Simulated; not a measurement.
## Li2HfF6 — electric field gradients

The cell is a refined structure from the COD, its atoms then relaxed with PBE in this cell.

Space group P-31m (No. 162); a = 4.9748, c = 4.6449 Å, γ = 120.00°.

| site | Wyckoff | site symmetry | x | y | z |
| --- | --- | --- | --- | --- | --- |
| Li | 2d | 3.2 | 0.3333 | 0.6667 | 0.5000 |
| Hf | 1a | -3.m | 0.0000 | 0.0000 | 0.0000 |
| F | 6k | ..m | 0.0000 | 0.3292 | 0.2551 |

One atom of each set is listed.

Method: Kohn–Sham DFT, PBE, plane waves and PAW (field gradients read without the response of the frozen cores, which leaves them typically 4 to 6 % off), scalar-relativistic, 420 eV cutoff, Γ-centred 5×5×4 k-points, Fermi–Dirac smearing 0.02 eV.

C_Q = eQV_zz/h, which is 24.18 MHz for Q = 1 b and V_zz = 10²¹ V/m²; η = (V_xx − V_yy)/V_zz.

⁶Li: I = 1, Q = -0.8080 mb; Hf-177: I = 7/2, Q = 3365 mb. Quadrupole moments are those of Pyykkö's year-2017 table.

(1) What field gradients does the calculation give at each kind of site?

Answers

(1) 

```tsv
site	atoms	first shell	V_zz (10²¹ V/m²)	η	C_Q (MHz)
Li	2	6 F at 2.02 Å	-0.028	0.00	0.001
Hf	1	6 F at 2.02 Å	-4.09	0.00	-333
F	6	2 Li at 2.02 Å, 1 Hf at 2.02 Å	4.66	0.47	–
```

An axis of threefold or higher order runs through Li and Hf, so V_zz lies along it and η is zero. At F V_zz points along its one bond to Hf (within 4°).

F has no stable isotope with a ground-state quadrupole moment in the table, so no C_Q is given.

Without spin–orbit coupling the gradients at and beside Hf can be off by some per cent, at some sites by more.

Time and hardware: the run behind this (9 atoms in its input) took 26 s (wall time) on one thread of AMD EPYC (Zen 3), with a peak memory of 0.44 GiB. Command: `dft run input.yaml --threads 1 --pin off --max-ram 3072MiB --backend cpu --events-out ev --progress --plain --runs-dir out`. The host was shared, and the program was a development build.
